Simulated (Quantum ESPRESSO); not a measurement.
**AgAu in Quantum ESPRESSO: the effect of target pressure**

The system is AgAu.

```
CELL_PARAMETERS angstrom
2.93517 0.00000 0.00000
-1.46758 2.54193 0.00000
0.00000 0.00000 4.69691
ATOMIC_POSITIONS crystal
Au 0.66667 0.33333 0.00000
Ag 0.00000 0.00000 0.50000
```

The cell comes from a database or a generator and needn't be the stable form of this composition.

Alike in all runs:

| Quantity | Value |
| --- | --- |
| Program | Quantum ESPRESSO 7.5 |
| Task | relaxation of cell and atoms |
| Functional | PBEsol |
| Potentials or basis | GBRV 1.5 PBEsol |
| Cutoff | 871 eV |
| Density cutoff | 7007 eV |
| k mesh | 10 × 10 × 6 |
| Occupations | fermi-dirac, width 0.05 eV |
| Spin | no spin polarisation |

Each run relaxes the cell or the atoms first.

```tsv
target pressure	relaxed volume (Å³/atom)
0 GPa	?
2 GPa	16.51
5 GPa	16.22
10 GPa	15.80
20 GPa	15.14
30 GPa	14.61
```

What does the run with target pressure 0 GPa give?

Relaxed volume 16.72 Å³/atom.

Worked out: In Murnaghan's law V^(-B') rises as a straight line in P. The other rows fit best with B' = 5.3, V0 = 16.72 Å³/atom and B0 = 153 GPa, which gives 16.72 Å³/atom at 0 GPa, against the run's 16.72.

Caveats: the volume moved by over 15 % at a fixed basis, so the end points are rough (some runs).

Time and hardware: 6 timed runs behind this (PBEsol cell relaxation; inputs of 2 atoms) took 2 to 2.5 min of wall time each (median 2.3 min), on 2 MPI ranks of Intel Xeon Platinum 8559C (Emerald Rapids). Launch command: `OMP_NUM_THREADS=1 mpirun -n 2 pw.x -nk 2 -in pw.in > pw.out`. The hosts were shared with other jobs, which can slow a run.
